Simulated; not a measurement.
# ZrP: further runs on the relaxed cell

Aim: for ZrP, relax it again with other functionals.

Program: an electronic-structure code. Level of theory: DFT PBE, scalar-relativistic, plane waves, PAW. These are calculated values, not measurements.

## 1. The system as given

The structure is hexagonal, space group P6_3/mmc (No. 194). Conventional cell: a = 3.703 Å, b = 3.703 Å, c = 12.586 Å, α = 90.00°, β = 90.00°, γ = 120.00°. Around Zr (site symmetry 3m) lie 6 P at 2.59 to 2.72 Å. P (site symmetry -6m2) has 6 Zr at 2.72 Å as nearest neighbours. P (site symmetry -3m) has 6 Zr at 2.59 Å as nearest neighbours.

Structure file:

```
Zr P
1.0
     3.70259    0.00000    0.00000
    -1.85129    3.20654    0.00000
     0.00000    0.00000   12.58646
Zr P
4 4
Direct
  0.33333 0.66667 0.38418
  0.66667 0.33333 0.88418
  0.66667 0.33333 0.61582
  0.33333 0.66667 0.11582
  0.66667 0.33333 0.25000
  0.33333 0.66667 0.75000
  0.00000 0.00000 0.50000
  0.00000 0.00000 0.00000
```

It goes back to an entry of the Materials Project, which need not be the stable form.

This cell was relaxed beforehand with the same method: volume 18.68 Å³/atom, gap on the mesh none (metal).

## 2. The cell under PBEsol

Contents of input.yaml:

```yaml
crystal:
  lattice:
    - [3.7025898334, 0.0, 0.0]
    - [-1.8512949167, 3.2065368555, 0.0]
    - [0.0, 0.0, 12.586455519]
  atoms:
    - { symbol: Zr, position: [0.3333333333, 0.6666666667, 0.3841798821] }
    - { symbol: Zr, position: [0.6666666667, 0.3333333333, 0.8841798821] }
    - { symbol: Zr, position: [0.6666666667, 0.3333333333, 0.6158201179] }
    - { symbol: Zr, position: [0.3333333333, 0.6666666667, 0.1158201179] }
    - { symbol: P, position: [0.6666666667, 0.3333333333, 0.25] }
    - { symbol: P, position: [0.3333333333, 0.6666666667, 0.75] }
    - { symbol: P, position: [0.0, 0.0, 0.5] }
    - { symbol: P, position: [0.0, 0.0, 0.0] }
basis:
  ecutwfc: 420
kpoints:
  mp_grid: { grid: [12, 12, 4] }
hamiltonian:
  xc: pbesol
scf:
  occupations: { method: gaussian, width: 0.1 }
output:
  forces: true
  stress: true
  eigenvalues: true
  write_density: true
  write_potential: true
  elf: true
  volumetric_format: npy
relax:
  adjacent_minimum: "off"
  f_tol: 0.005
  max_steps: 50
  cell: { stress_tol: 0.05 }
```

Command:

```sh
$ dft run input.yaml --threads 2 --pin off --max-ram 5120MiB --backend cpu --events-out ev --progress --plain --runs-dir out
```

Log:

```text
Warning: RAYON_NUM_THREADS=2 ignored (pool sized by the plan → 2); use --threads N
Engine: dft, x86_64-unknown-linux-gnu
Pseudopotentials: kind: paw
Pseudopotential: Zr, paw, valence charge 12, recommended cutoff 420 eV (normal), Zr.paw
Pseudopotential: P, paw, valence charge 5, recommended cutoff 420 eV (normal), P.paw
Functional definition: PBEsol
  exchange = pbesol_x
  correlation = pbesol_c
Crystal: 8 atoms, lattice volume = 149.433 Å³
Basis set: ecut = 420 eV, 2935 PW (Γ), exchange–correlation on 50×50×180 points (8 copies of the dense FFT grid, shifted against one another)
Bands: 42, of which v1, the nominal top of the filled ones, is band 34 counted from 1 (33 counted from 0)
Symmetry: 24 space group operations
Space group: P63/mmc (ITA 194), of the structure as read, at distance tolerance 5.3e-5 Å
k-points: 57 of 576
Non-local potential: Zr, projectors of the file, l = 0: 3, l = 1: 2, l = 2: 2, l = 3: 2
Non-local potential: P, projectors of the file, l = 0: 2, l = 1: 2, l = 2: 2
PAW form: soft (Blöchl's): semilocal exchange-correlation on the pseudo side does not see the compensation charge
PAW frozen core: Zr, regenerated for the run's functional, and the local potential with it (the file was generated under x = pbe(κ = 0.804, μ = 0.2195149727645171), c = pbe(β = 0.06672455060314922))
PAW frozen core: P, regenerated for the run's functional, and the local potential with it (the file was generated under x = pbe(κ = 0.804, μ = 0.2195149727645171), c = pbe(β = 0.06672455060314922))
PAW one-centre angular grid: Zr, 590 points (default); XC on 64 Gauss nodes
PAW one-centre angular grid: P, 110 points (default); XC on 64 Gauss nodes
Initial density: superposition of atomic densities (neutral atoms: chi_scale 0, normalization atom), corrected by the library's trained network
Initial wavefunctions: pseudopotential atomic-orbital guess
Functional: x = pbesol(κ = 0.804, μ = 0.12345679012345678), c = pbesol(β = 0.046)
SCF iter   1: F=—  HF=-19486.541155 eV  |F-HF|=—  |Δ(HF+E_count)|=         —  Δρ=5.15e-3  dr2=8.08e-2  ethr=1.77e-3  ⟨swp⟩=6.8  Hψ=10553  notcnv=0
preconditioner: auto → Kerker (q_TF=auto, 2.393 Å⁻¹)  [metal: Δε(μ)=0.029 eV  Ē_g=6.428 eV  σ=0.100 eV  W_gap=0.16  n_scr=38 (ndim 8)  ℏωp=18.2 eV  f_vac=0.000  D(μ)=2.54/eV (n_scr^D=6)]
SCF iter   2: F=—  HF=-19486.525662 eV  |F-HF|=—  |Δ(HF+E_count)|=   1.55e-2  Δρ=2.57e-3  dr2=2.03e-2  ethr=1.19e-4  ⟨swp⟩=1.8  Hψ=3130  notcnv=0  defer=1
SCF iter   3: F=—  HF=-19486.521383 eV  |F-HF|=—  |Δ(HF+E_count)|=   4.28e-3  Δρ=6.14e-4  dr2=1.20e-3  ethr=2.98e-5  ⟨swp⟩=2.0  Hψ=3165  notcnv=0  defer=1
SCF iter   4: F=—  HF=-19486.521152 eV  |F-HF|=—  |Δ(HF+E_count)|=   2.31e-4  Δρ=1.30e-4  dr2=5.59e-5  ethr=1.77e-6  ⟨swp⟩=2.1  Hψ=3186  notcnv=0  defer=1
SCF iter   5: F=—  HF=-19486.521152 eV  |F-HF|=—  |Δ(HF+E_count)|=   3.19e-7  Δρ=3.49e-5  dr2=3.19e-6  ethr=8.22e-8  ⟨swp⟩=2.1  Hψ=3083  notcnv=0  defer=1
SCF iter   6: F=—  HF=-19486.521151 eV  |F-HF|=—  |Δ(HF+E_count)|=   5.99e-7  Δρ=7.51e-6  dr2=2.12e-7  ethr=4.69e-9  ⟨swp⟩=2.0  Hψ=3949  notcnv=0  defer=1
SCF iter   7: F=-19486.521151 eV  HF=-19486.521151 eV  |F-HF|=4.50e-9  |Δ(HF+E_count)|=   2.35e-8  Δρ=2.30e-6  dr2=1.49e-8  ethr=1.47e-10  ⟨swp⟩=16.0  Hψ=17085  notcnv=0
SCF 1 converged in 7 iterations: F = -19486.521151 eV  dr2 = 1.49e-8
relax step   1: F+E_penalty+E_count = -19486.52115139 eV  Δ(F+E_penalty+E_count) = +0.000e0 eV  max|allowed force component| = 4.621e-2 eV/Å  Δτ_max = 0.0000 Å  P = -4.184 GPa  Ω = 149.433 Å³  (7 SCF iters, dr2 threshold 1.00e-7 eV, accepted)
Crystal: 8 atoms, lattice volume = 140.052 Å³
Basis set: ecut = 420 eV, 2681 PW (Γ), exchange–correlation on 50×50×180 points (8 copies of the dense FFT grid, shifted against one another)
Initial density: handed on by an earlier stage of this run
Initial wavefunctions: those handed on with the density
iter 1 solved again at ethr=1.00e-5 eV; its pass at ethr=3.10e-3 eV (dr2=6.81e-3 eV) is discarded
SCF iter   1: F=—  HF=-19486.494991 eV  |F-HF|=—  |Δ(HF+E_count)|=         —  Δρ=2.03e-3  dr2=7.30e-3  ethr=1.00e-5  ⟨swp⟩=2.1  Hψ=14523  notcnv=0
preconditioner: auto → Kerker (q_TF=auto, 2.419 Å⁻¹)  [metal: Δε(μ)=0.001 eV  Ē_g=6.714 eV  σ=0.100 eV  W_gap=0.00  n_scr=38 (ndim 8)  ℏωp=18.8 eV  f_vac=0.000  D(μ)=2.19/eV (n_scr^D=6)]
SCF iter   2: F=—  HF=-19486.493328 eV  |F-HF|=—  |Δ(HF+E_count)|=   1.66e-3  Δρ=1.30e-3  dr2=3.27e-3  ethr=1.00e-5  ⟨swp⟩=1.0  Hψ=2394  notcnv=0
SCF iter   3: F=—  HF=-19486.492252 eV  |F-HF|=—  |Δ(HF+E_count)|=   1.08e-3  Δρ=2.40e-4  dr2=1.15e-4  ethr=4.82e-6  ⟨swp⟩=2.0  Hψ=3312  notcnv=0
SCF iter   4: F=—  HF=-19486.492255 eV  |F-HF|=—  |Δ(HF+E_count)|=   3.58e-6  Δρ=5.43e-5  dr2=7.39e-6  ethr=1.69e-7  ⟨swp⟩=2.1  Hψ=3172  notcnv=0
SCF iter   5: F=—  HF=-19486.492255 eV  |F-HF|=—  |Δ(HF+E_count)|=   1.00e-8  Δρ=1.77e-5  dr2=1.17e-6  ethr=1.18e-9  ⟨swp⟩=13.4  Hψ=18791  notcnv=0
SCF iter   6: F=-19486.492255 eV  HF=-19486.492255 eV  |F-HF|=4.09e-8  |Δ(HF+E_count)|=   1.45e-7  Δρ=3.85e-6  dr2=5.84e-8  ethr=1.18e-9  ⟨swp⟩=9.2  Hψ=14523  notcnv=0
SCF 2 converged in 6 iterations: F = -19486.492255 eV  dr2 = 5.84e-8
relax step   2: F+E_penalty+E_count = -19486.49225501 eV  Δ(F+E_penalty+E_count) = +2.890e-2 eV  max|allowed force component| = 3.102e-1 eV/Å  Δτ_max = 0.0153 Å  P = +5.438 GPa  Ω = 140.052 Å³  energy of the carried Pulay correction = +1.725e-3 eV  (6 SCF iters, dr2 threshold 8.00e-7 eV, rejected (line search))
Crystal: 8 atoms, lattice volume = 145.317 Å³
Basis set: ecut = 420 eV, 2825 PW (Γ), exchange–correlation on 50×50×180 points (8 copies of the dense FFT grid, shifted against one another)
iter 1 solved again at ethr=1.27e-5 eV; its pass at ethr=3.10e-3 eV (dr2=8.62e-3 eV) is discarded
SCF iter   1: F=—  HF=-19486.583449 eV  |F-HF|=—  |Δ(HF+E_count)|=         —  Δρ=1.65e-3  dr2=8.49e-3  ethr=1.27e-5  ⟨swp⟩=1.6  Hψ=12377  notcnv=0
preconditioner: auto → Kerker (q_TF=auto, 2.404 Å⁻¹)  [metal: Δε(μ)=0.019 eV  Ē_g=6.584 eV  σ=0.100 eV  W_gap=0.10  n_scr=38 (ndim 8)  ℏωp=18.5 eV  f_vac=0.000  D(μ)=2.43/eV (n_scr^D=6)]
SCF iter   2: F=—  HF=-19486.582025 eV  |F-HF|=—  |Δ(HF+E_count)|=   1.42e-3  Δρ=1.02e-3  dr2=3.31e-3  ethr=1.25e-5  ⟨swp⟩=1.0  Hψ=2397  notcnv=0
SCF iter   3: F=—  HF=-19486.581154 eV  |F-HF|=—  |Δ(HF+E_count)|=   8.71e-4  Δρ=1.86e-4  dr2=8.23e-5  ethr=4.87e-6  ⟨swp⟩=2.1  Hψ=3116  notcnv=0
SCF iter   4: F=—  HF=-19486.581153 eV  |F-HF|=—  |Δ(HF+E_count)|=   7.46e-7  Δρ=4.57e-5  dr2=2.63e-6  ethr=1.21e-7  ⟨swp⟩=2.0  Hψ=3338  notcnv=0
SCF iter   5: F=—  HF=-19486.581156 eV  |F-HF|=—  |Δ(HF+E_count)|=   2.52e-6  Δρ=9.39e-6  dr2=1.23e-7  ethr=3.87e-9  ⟨swp⟩=2.0  Hψ=3318  notcnv=0
SCF iter   6: F=—  HF=-19486.581156 eV  |F-HF|=—  |Δ(HF+E_count)|=   4.18e-8  Δρ=1.85e-6  dr2=9.74e-9  ethr=1.81e-10  ⟨swp⟩=2.0  Hψ=4266  notcnv=0
SCF iter   7: F=—  HF=-19486.581156 eV  |F-HF|=—  |Δ(HF+E_count)|=  9.75e-10  Δρ=5.91e-7  dr2=1.59e-9  ethr=1.43e-11  ⟨swp⟩=2.0  Hψ=3466  notcnv=0
SCF iter   8: F=—  HF=-19486.581156 eV  |F-HF|=—  |Δ(HF+E_count)|=  3.35e-10  Δρ=1.83e-7  dr2=1.02e-10  ethr=2.33e-12  ⟨swp⟩=2.0  Hψ=3220  notcnv=0
SCF iter   9: F=-19486.581156 eV  HF=-19486.581156 eV  |F-HF|=3.64e-12  |Δ(HF+E_count)|=  1.09e-11  Δρ=3.40e-8  dr2=3.82e-12  ethr=1.00e-12  ⟨swp⟩=7.8  Hψ=11057  notcnv=0
SCF 3 converged in 9 iterations: F = -19486.581156 eV  dr2 = 3.82e-12
relax step   3: F+E_penalty+E_count = -19486.58115581 eV  Δ(F+E_penalty+E_count) = -6.000e-2 eV  max|allowed force component| = 1.932e-2 eV/Å  Δτ_max = 0.0016 Å  P = -0.367 GPa  Ω = 145.317 Å³  energy of the carried Pulay correction = +7.432e-4 eV  (9 SCF iters, accepted)
Crystal: 8 atoms, lattice volume = 144.939 Å³
iter 1 solved again at ethr=2.20e-7 eV; its pass at ethr=3.10e-3 eV (dr2=1.49e-4 eV) is discarded
SCF iter   1: F=—  HF=-19486.581581 eV  |F-HF|=—  |Δ(HF+E_count)|=         —  Δρ=2.86e-4  dr2=1.58e-4  ethr=2.20e-7  ⟨swp⟩=3.2  Hψ=12193  notcnv=0
preconditioner: auto → Kerker (q_TF=auto, 2.405 Å⁻¹)  [metal: Δε(μ)=0.021 eV  Ē_g=6.591 eV  σ=0.100 eV  W_gap=0.12  n_scr=38 (ndim 8)  ℏωp=18.5 eV  f_vac=0.000  D(μ)=2.43/eV (n_scr^D=6)]
SCF iter   2: F=—  HF=-19486.581555 eV  |F-HF|=—  |Δ(HF+E_count)|=   2.66e-5  Δρ=1.70e-4  dr2=6.18e-5  ethr=2.20e-7  ⟨swp⟩=1.0  Hψ=2395  notcnv=0
SCF iter   3: F=—  HF=-19486.581530 eV  |F-HF|=—  |Δ(HF+E_count)|=   2.42e-5  Δρ=2.61e-5  dr2=1.56e-6  ethr=9.08e-8  ⟨swp⟩=2.0  Hψ=3379  notcnv=0
SCF iter   4: F=-19486.581530 eV  HF=-19486.581530 eV  |F-HF|=5.67e-8  |Δ(HF+E_count)|=   3.70e-7  Δρ=7.91e-6  dr2=1.28e-7  ethr=1.12e-9  ⟨swp⟩=12.6  Hψ=17683  notcnv=0
SCF 4 converged in 4 iterations: F = -19486.581530 eV  dr2 = 1.28e-7
relax step   4: F+E_penalty+E_count = -19486.58152991 eV  Δ(F+E_penalty+E_count) = -3.741e-4 eV  max|allowed force component| = 6.094e-3 eV/Å  Δτ_max = 0.0009 Å  P = +0.057 GPa  Ω = 144.939 Å³  energy of the carried Pulay correction = +8.125e-4 eV  (4 SCF iters, dr2 threshold 7.64e-7 eV, accepted)
Crystal: 8 atoms, lattice volume = 144.976 Å³
iter 1 solved again at ethr=6.09e-8 eV; its pass at ethr=3.10e-3 eV (dr2=4.14e-5 eV) is discarded
SCF iter   1: F=—  HF=-19486.581794 eV  |F-HF|=—  |Δ(HF+E_count)|=         —  Δρ=1.54e-4  dr2=4.40e-5  ethr=6.09e-8  ⟨swp⟩=3.4  Hψ=12422  notcnv=0
preconditioner: auto → Kerker (q_TF=auto, 2.405 Å⁻¹)  [metal: Δε(μ)=0.018 eV  Ē_g=6.590 eV  σ=0.100 eV  W_gap=0.10  n_scr=38 (ndim 8)  ℏωp=18.5 eV  f_vac=0.000  D(μ)=2.43/eV (n_scr^D=6)]
SCF iter   2: F=—  HF=-19486.581794 eV  |F-HF|=—  |Δ(HF+E_count)|=   1.51e-7  Δρ=9.01e-5  dr2=1.69e-5  ethr=6.09e-8  ⟨swp⟩=1.0  Hψ=2394  notcnv=0
SCF iter   3: F=—  HF=-19486.581787 eV  |F-HF|=—  |Δ(HF+E_count)|=   6.84e-6  Δρ=1.18e-5  dr2=3.58e-7  ethr=2.49e-8  ⟨swp⟩=2.0  Hψ=3426  notcnv=0
SCF iter   4: F=-19486.581787 eV  HF=-19486.581787 eV  |F-HF|=1.24e-8  |Δ(HF+E_count)|=   9.57e-8  Δρ=3.89e-6  dr2=2.79e-8  ethr=3.12e-10  ⟨swp⟩=11.7  Hψ=16055  notcnv=0
SCF 5 converged in 4 iterations: F = -19486.581787 eV  dr2 = 2.79e-8
relax step   5: F+E_penalty+E_count = -19486.58178725 eV  Δ(F+E_penalty+E_count) = -2.573e-4 eV  max|allowed force component| = 1.146e-3 eV/Å  Δτ_max = 0.0000 Å  P = -0.007 GPa  Ω = 144.976 Å³  energy of the carried Pulay correction = +8.057e-4 eV  (4 SCF iters, dr2 threshold 2.12e-7 eV, accepted)
Initial wavefunctions: pseudopotential atomic-orbital guess (no wavefunctions were taken with the density)
iter 1 solved again at ethr=1.96e-8 eV; its pass at ethr=3.10e-3 eV (dr2=1.34e-5 eV) is discarded
SCF iter   1: F=—  HF=-19486.581067 eV  |F-HF|=—  |Δ(HF+E_count)|=         —  Δρ=2.78e-5  dr2=1.40e-7  ethr=1.96e-8  ⟨swp⟩=4.8  Hψ=18261  notcnv=0
SCF iter   2: F=—  HF=-19486.581077 eV  |F-HF|=—  |Δ(HF+E_count)|=   1.04e-5  Δρ=1.47e-5  dr2=4.46e-8  ethr=2.06e-10  ⟨swp⟩=2.3  Hψ=3366  notcnv=0
SCF iter   3: F=—  HF=-19486.581077 eV  |F-HF|=—  |Δ(HF+E_count)|=   8.45e-8  Δρ=7.66e-7  dr2=2.07e-9  ethr=6.56e-11  ⟨swp⟩=2.3  Hψ=4380  notcnv=0
SCF iter   4: F=—  HF=-19486.581077 eV  |F-HF|=—  |Δ(HF+E_count)|=  3.31e-10  Δρ=2.76e-7  dr2=2.81e-10  ethr=3.04e-12  ⟨swp⟩=2.1  Hψ=2929  notcnv=0
SCF iter   5: F=-19486.581077 eV  HF=-19486.581077 eV  |F-HF|=7.28e-12  |Δ(HF+E_count)|=  5.09e-11  Δρ=6.98e-8  dr2=1.47e-11  ethr=1.00e-12  ⟨swp⟩=9.6  Hψ=11923  notcnv=0
SCF 6 converged in 5 iterations: F = -19486.581077 eV  dr2 = 1.47e-11
relax step   6: F+E_penalty+E_count = -19486.58107711 eV  Δ(F+E_penalty+E_count) = +7.101e-4 eV  max|allowed force component| = 1.137e-3 eV/Å  Δτ_max = 0.0000 Å  P = -0.014 GPa  Ω = 144.976 Å³  stress off target by 1.81e-2 GPa  SCF on the basis re-selected at this cell (its energy is not comparable with the rows above)  (5 SCF iters)
basis re-selected at this cell: Δ(F+E_penalty+E_count) = +7.101e-4 eV, ΔP = -0.007 GPa vs the last step (what re-selecting the basis moved, of the pressure what is left beyond the Pulay correction that the steps carried, after the strain that the cell walked since its last selection, with what the two solves' SCF thresholds leave and, on support functions, any second-order correction that the steps lacked; it is no measure of the basis error at this ecutwfc). This SCF's stress stands 1.81e-2 GPa from its target on what of the cell is left free (relax.cell.stress_tol is 5.00e-2 GPa) and its largest allowed force component is 1.14e-3 eV/Å (relax.f_tol is 5.00e-3 eV/Å): within both
SCF converged after 5 iterations
Free energy (F): -19486.581077 eV
Harris-Foulkes:  -19486.581077 eV  (|F-HF|=7.28e-12)
Internal energy: -19486.568947 eV  (E = F + TS)
E sigma→0 (E₀):  -19486.575012 eV
Entropy (-TS):   -0.012130 eV (-1.516 meV/atom)
Fermi energy:    13.304177 eV
--- Per-component energies (eV) ---
  E_band       = -312.110422
  E_kinetic    = 1628.062382
  E_local      = -2835.972835  (includes V_loc(G=0)·N_el)
  E_nonlocal   = 459.929687
  E_hartree    = 904.576864
  E_xc         = -895.732795
  E_vxc        = -1017.117909  (∫ρ·V_xc dr)
  E_paw        = -13816.697251  (= ΣΔE_a)
  E_vpaw       = -356.165670  (= ΣTr[D̂ρ^β])
  E_aug_tail   = 0.000104  (compensation charges beyond the density's cutoff)
  E_ewald      = -4931.582368
  E_core_change = 0.847266  (= ΣΔE_core)
  E_smearing   = -0.012130  (= −TS)
  E_closure    = 0.000000  (closes the sum)
  Σ components = -19486.581077   (vs F -19486.581077, Δ=0.00e0)
--- Forces (eV/Å), atoms counted from 1 ---
  atom   1  Zr     0.00000000     0.00000000     0.00113743
  atom   2  Zr     0.00000000    -0.00000000     0.00113743
  atom   3  Zr     0.00000000    -0.00000000    -0.00113743
  atom   4  Zr     0.00000000     0.00000000    -0.00113743
  atom   5  P     -0.00000000    -0.00000000    -0.00000000
  atom   6  P     -0.00000000     0.00000000     0.00000000
  atom   7  P      0.00000000     0.00000000    -0.00000000
  atom   8  P      0.00000000    -0.00000000     0.00000000
  max |Σ_I F_I| component: 5.46e-17 eV/Å
--- Stress (GPa, compression-positive) ---
       -0.018139       0.000000      -0.000000
       -0.000000      -0.018139      -0.000000
       -0.000000      -0.000000      -0.005847
  P = ⅓ Tr σ = -0.0140 GPa (-0.140 kbar)
--- Band table (eV; the first three rows and the last of 57) ---
  k-point 0: bands = ["-35.6838", "-35.6690", "-35.6626", "-35.6478", "-14.0365", "-13.8378", "-13.8093", "-13.7152", "-13.7152", "-13.6952", "-13.6952", "-13.6890", "-13.6890", "-13.6688", "-13.6688", "-13.6009", "1.0654", "1.7490", "2.2408", "3.3505", "7.0953", "8.7914", "9.6745", "9.6745", "9.8161", "10.1733", "10.1733", "11.2069", "11.2069", "12.0862", "12.8240", "12.9998", "12.9998", "13.1003", "13.1003", "13.3552", "13.3552", "14.0350", "14.0350", "14.4012", "14.4038", "14.4921"]
  k-point 1: bands = ["-35.6824", "-35.6733", "-35.6583", "-35.6491", "-14.0207", "-13.9072", "-13.7385", "-13.7135", "-13.7135", "-13.7014", "-13.7014", "-13.6827", "-13.6827", "-13.6706", "-13.6706", "-13.6181", "1.1248", "1.5531", "2.4889", "3.2158", "7.2791", "8.3725", "9.7232", "9.7232", "10.0562", "10.0562", "10.2735", "11.4287", "11.4287", "11.7039", "12.5644", "12.5644", "13.0557", "13.0557", "13.0867", "13.4135", "13.4135", "13.9205", "14.3787", "14.3787", "14.7894", "14.7894"]
  k-point 2: bands = ["-35.6787", "-35.6787", "-35.6529", "-35.6529", "-13.9754", "-13.9754", "-13.7086", "-13.7086", "-13.7086", "-13.7086", "-13.6755", "-13.6755", "-13.6755", "-13.6755", "-13.6669", "-13.6669", "1.2964", "1.2964", "2.8837", "2.8837", "7.7555", "7.7555", "9.8621", "9.8621", "9.8621", "9.8621", "11.0117", "11.0117", "11.9322", "11.9322", "11.9322", "11.9322", "13.2137", "13.2137", "13.2137", "13.2137", "13.4891", "13.4891", "14.9765", "14.9765", "14.9765", "14.9765"]
  k-point 56: bands = ["-35.6503", "-35.6503", "-35.6360", "-35.6360", "-13.9336", "-13.9336", "-13.9152", "-13.9152", "-13.9049", "-13.9049", "-13.8361", "-13.8361", "-13.7898", "-13.7898", "-13.6493", "-13.6493", "2.7759", "2.7759", "3.4031", "3.4031", "8.2891", "8.2891", "8.7135", "8.7135", "8.8613", "8.8613", "9.8113", "9.8113", "9.8980", "9.8980", "10.3358", "10.3358", "13.6873", "13.6873", "14.2482", "14.2482", "14.5847", "14.5847", "15.9430", "15.9430", "16.0625", "16.0625"]
--- Relaxed structure (5 steps of the walk, 4 accepted, 1 SCFs on fresh bases) ---
  F+E_penalty+E_count = -19486.58107711 eV   max|allowed force component| = 1.137e-3 eV/Å   (the final SCF, on the basis selected at the relaxed cell)
  cell:  # Å, volume = 144.9762 Å³
    - [3.661735413087906, 0.0, 0.0]
    - [-1.830867706543953, 3.1711558896712324, 0.0]
    - [0.0, 0.0, 12.485101761573954]
  atoms:
    - { symbol: Zr, position: [0.3333333333333333, 0.6666666666666666, 0.38422862847793293] }
    - { symbol: Zr, position: [0.6666666666666666, 0.3333333333333333, 0.8842286284779329] }
    - { symbol: Zr, position: [0.6666666666666666, 0.3333333333333333, 0.6157713715220671] }
    - { symbol: Zr, position: [0.3333333333333333, 0.6666666666666666, 0.11577137152206703] }
    - { symbol: P, position: [0.6666666666666666, 0.3333333333333333, 0.25] }
    - { symbol: P, position: [0.3333333333333333, 0.6666666666666666, 0.7500000000000001] }
    - { symbol: P, position: [-9.388077248159908e-35, 2.0208567947440166e-34, 0.5] }
    - { symbol: P, position: [-9.89637939442139e-35, 2.070908975418792e-34, 4.3070194418469806e-21] }
```

It took 70 s on 2 threads of Intel Xeon Platinum 8259CL at 2.50GHz (Skylake/Cascade Lake), shared host; peak memory 0.69 GiB.

Step by step:

```
step  E - E(step 1) (eV/cell)  largest force component (eV/Å)  pressure (GPa)  volume (Å³)
   1                   0.0000                          0.0462           -4.18       149.43
   2                   0.0289                          0.3102            5.44       140.05
   3                  -0.0600                          0.0193           -0.37       145.32
   4                  -0.0604                          0.0061            0.06       144.94
   5                  -0.0606                          0.0011           -0.01       144.98
   6                  -0.0599                          0.0011           -0.01       144.98
```

Step 1 is the start. Step 6 repeats the geometry before it on a plane-wave basis chosen anew for that cell, so its energy need not be comparable with the rows above. Step 2 was tried and not accepted.

|  | before | after | change |
| --- | --- | --- | --- |
| a (Å) | 3.703 | 3.662 | -1.1 % |
| b (Å) | 3.703 | 3.662 | -1.1 % |
| c (Å) | 12.586 | 12.485 | -0.8 % |
| volume (Å³/atom) | 18.68 | 18.12 | -3.0 % |
| shortest distance (Å) | 2.587 | 2.561 | -1.0 % |
| space group (0.01 Å) | P6_3/mmc | P6_3/mmc | same |

Forces and stress were held to the start's 24 operations: a distortion of lower symmetry was not tested.

Density in a lattice plane of the grid's cell (edges 3.66 and 12.49 Å, at 0.333 of the third edge), which holds Zr and P.

Ten even steps from ' ' (0.10 e/Å³) to '@' (3.97 e/Å³):
```
        ..--::  
        **@@@@--
        ==@@%%::
                
                
                
        ==@@%%::
        **@@@@--
        ..--::  
                
                
                
                
        ........
        ..    ..
        ........
                
                
                
                
```
Columns run along the first of these edges and rows up along the second, over one cell in 8 and 20 even steps from the bottom left corner. Atoms in the plane (fractional): Zr at (0.67, 0.88), Zr at (0.67, 0.62), P at (0.67, 0.25).

ELF in the same plane.

Ten even steps from '0' (0.01) to '9' (0.81):
```
48733762
13229478
13328896
58742322
88874235
58741222
13318996
13229478
48733762
89973114
44443223
12211221
11126884
51279899
83497009
51279789
11126874
12211221
44443223
89973114
```
Columns run along the first of these edges and rows up along the second, over one cell in 8 and 20 even steps from the bottom left corner. Atoms in the plane (fractional): Zr at (0.67, 0.88), Zr at (0.67, 0.62), P at (0.67, 0.25).

Both are smooth fields of the valence electrons: close to the nuclei they are not physical.

Outside the cores ELF peaks at 0.86 beside P, off the lines to its neighbours, 0.9 Å from P; 0.82 in the shell around P, 0.9 Å from P.

(Continued in part 2 of 3.)
